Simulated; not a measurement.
**Two states of FeClO**

```xyz
6
Lattice="3.7519 0.0000 0.0000 0.0000 7.8582 0.0000 0.0000 0.0000 3.2775" Properties=species:S:1:pos:R:3 pbc="T T T"
Fe    0.9380    0.9090    2.4581
Fe    2.8140    6.9492    0.8194
Cl    0.9380    2.5934    0.8194
Cl    2.8140    5.2648    2.4581
O     0.9380    7.4785    0.8194
O     2.8140    0.3797    2.4581
```

Level: PBE, with U_eff = 3.13 eV on Fe d (all-electron-ortho-atomic projectors); 420 eV; 6×3×6 Γ-centred mesh; fermi-dirac occupations (width 0.1 eV); the program, fixed geometry.

State A: Fe1 up, Fe2 up, O5 up, O6 up (collinear spin). State B: Fe1 down, Fe2 up (collinear spin).

Question: Compare the two self-consistent states.

Answer: State B is lower by 25.8 meV an atom at zero smearing.

```tsv
state	free energy (meV/atom)	largest moment in a small sphere (μB)	net moment (μB/cell)	gap on mesh (eV)	pressure (GPa)	largest force (eV/Å)
A	25.7	3.82	9.99	0.90	8.3	0.51
B	0.0	3.77	0.00	0.90	7.5	0.46
```

Origin: a database entry at a rescaled volume. Caveats: gaps of Fe, Co and Ni magnets come out low on these datasets; an odd or shifted mesh can miss the band edges, so this level's true gap may be smaller.

Time and hardware: of two timed runs behind this (inputs of 6 atoms), the shorter took 46 s of wall time and the longer 76 s, on one thread (processor not recorded). Launch command: `dft run input.yaml --threads 1 --pin off --max-ram 2560MiB --backend cpu --events-out ev --progress --plain --runs-dir out`. The program was a development build.
